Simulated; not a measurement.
CaLaMgTaO6 — ¹⁸¹Ta NMR of the central transition

Cell: a computed structure from the Materials Project (it need not be an observed phase), taken as it stands.

```xyz
20
Lattice="5.5859 0.0000 0.0000 0.0000 5.7276 0.0000 -5.5871 0.0000 7.9071" Properties=species:S:1:pos:R:3 pbc="T T T"
Ca   -2.7700    1.1706    5.9395
Ca    0.0235    4.5570    1.9859
La   -0.0484    4.0097    5.9488
La    2.7452    1.7180    1.9952
Mg    2.7837    4.3161    3.9544
Mg    5.5772    1.4116    0.0009
Ta   -0.0037    1.3916    3.9594
Ta    2.7899    4.3360    0.0058
O    -0.4764    1.2468    2.0174
O    -1.0591    5.4586    4.2934
O    -1.1554    5.4200    7.5666
O    -1.6334    2.5151    4.2994
O    -1.7188    2.6607    7.5267
O     3.2811    4.1542    1.9370
O    -3.2699    4.4808    5.9710
O     1.7345    0.2690    0.3399
O     1.6382    0.3076    3.6130
O     1.1601    3.2126    0.3458
O     1.0748    3.0669    3.5732
O     0.4875    1.5735    5.8905
```

Atoms are numbered from 1 in the order listed; like atoms form one site, named after its first atom.

The numbers come from a DFT calculation (PBE, plane waves and PAW, scalar-relativistic, 420 eV cutoff, Γ-centred 5×4×3 k-points, Fermi–Dirac smearing 0.02 eV).

¹⁸¹Ta has I = 7/2 and Q = 3170 mb (Pyykkö 2018); at 21.1 T its Larmor frequency is ν₀ = 108.9 MHz (from the bare nuclear moment; shielding lowers the observed one by a per cent or two). Only the quadrupole interaction is simulated: positions count from each site's isotropic chemical shift, and shift anisotropy, dipolar and J coupling are left out.

Question: Give C_Q, η, the quadrupolar product P_Q = |C_Q|(1 + η²/3)^½, the second-order isotropic shift and the breadth of the pattern (static powder) for each Ta site.

Answer: 

| site | first shell | C_Q (MHz) | η | P_Q (MHz) | δ_QIS (ppm) | breadth (kHz) |
| --- | --- | --- | --- | --- | --- | --- |
| Ta | 6 O at 2.00–2.03 Å | 326 | 0.88 | 366 | -28835 | 23479 |

δ_QIS = −(ν_Q²/30ν₀²)[I(I+1) − 3/4](1 + η²/3) × 10⁶ ppm with ν_Q = 3|C_Q|/[2I(2I−1)]; it falls as 1/B₀² in ppm, and the breadth as 1/B₀ in kHz.

With ν_Q/ν₀ up to 0.21, terms beyond second order are no longer negligible.

Without spin–orbit coupling the gradients at and beside Ta can be off by some per cent, at some sites by more. With these PAW files V_zz is typically within 2 to 3 % of all-electron values, but misses above 10 % occur on Ta.

The run took 46 s of wall time (46 s of CPU time) and 0.9 GiB at its peak, on 1 thread of Intel Xeon Platinum 8488C (Sapphire Rapids) (x86_64; 4 cores open to the job, memory cap 2.5 GiB, no GPU), a shared host with a load of 0.3 a core.
